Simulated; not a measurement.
Cr$_{2}$As: what symmetry allows forces and stress to be

```
CELL_PARAMETERS angstrom
3.56047 0.00000 0.00000
0.00000 3.56047 0.00000
0.00000 0.00000 6.85843
ATOMIC_POSITIONS crystal
Cr 0.00000 0.00000 0.00000
Cr 0.50000 0.50000 0.00000
Cr 0.50000 0.00000 0.70024
Cr 0.00000 0.50000 0.29976
As 0.50000 0.00000 0.33842
As 0.00000 0.50000 0.66158
```

Level of theory: DFT PBEsol, scalar-relativistic, plane waves, PAW.

Plane waves to 420 eV, a k mesh through Γ of 10×10×6 on the computed 6-atom cell and Gaussian smearing (0.10 eV); collinear spin from starting moments -1.05 -1.05 1.76 1.76 0 0 μB.

This distorted cell has space group P4/nmm, with 16 operations that respect the starting moments. Operations that also reverse all spins aren't counted, and can restrict forces and stress further.

Problem. Without a calculation: in which directions can each atom feel a force?

Solution. A force must be left unchanged by every operation that keeps its atom in place, so it lies in the space that those operations leave fixed. Atoms that the group maps onto each other feel forces of one size.
| atom | site symmetry | operations at the site | equivalent to atom | allowed force (Cartesian) |
| --- | --- | --- | --- | --- |
| Cr1 | -4m2 | 8 | 1 | none |
| Cr2 | -4m2 | 8 | 1 | none |
| Cr3 | 4mm | 8 | 3 | along (0.00, 0.00, 1.00) |
| Cr4 | 4mm | 8 | 3 | along (0.00, 0.00, 1.00) |
| As5 | 4mm | 8 | 5 | along (0.00, 0.00, 1.00) |
| As6 | 4mm | 8 | 5 | along (0.00, 0.00, 1.00) |

That leaves 2 independent force components of 18. A relaxation in this cell that keeps the symmetry moves the atoms in these directions alone.

Problem. And the stress tensor?

Solution. It must be invariant under the point group, which leaves 2 independent components: yz, xz, xy vanish; xx = yy.

Problem. Do the computed values obey this?

Solution. Yes. Forces (eV/Å):
```
Cr1  0.000  0.000  0.000
Cr2  0.000  0.000  0.000
Cr3  0.000  0.000  0.548
Cr4  0.000  0.000 -0.548
As5  0.000  0.000 -2.215
As6  0.000  0.000  2.215
```

Stress (GPa, compression positive, xx yy zz yz xz xy): -13.20 -13.20 -16.20 0.00 0.00 0.00. The program imposes the same operations on density, forces and stress, so this confirms the analysis and is no independent test of the calculation.

Cost: 1 run of about 1.2 core-minutes, on Intel Xeon 6975P-C (Granite Rapids) (shared hosts).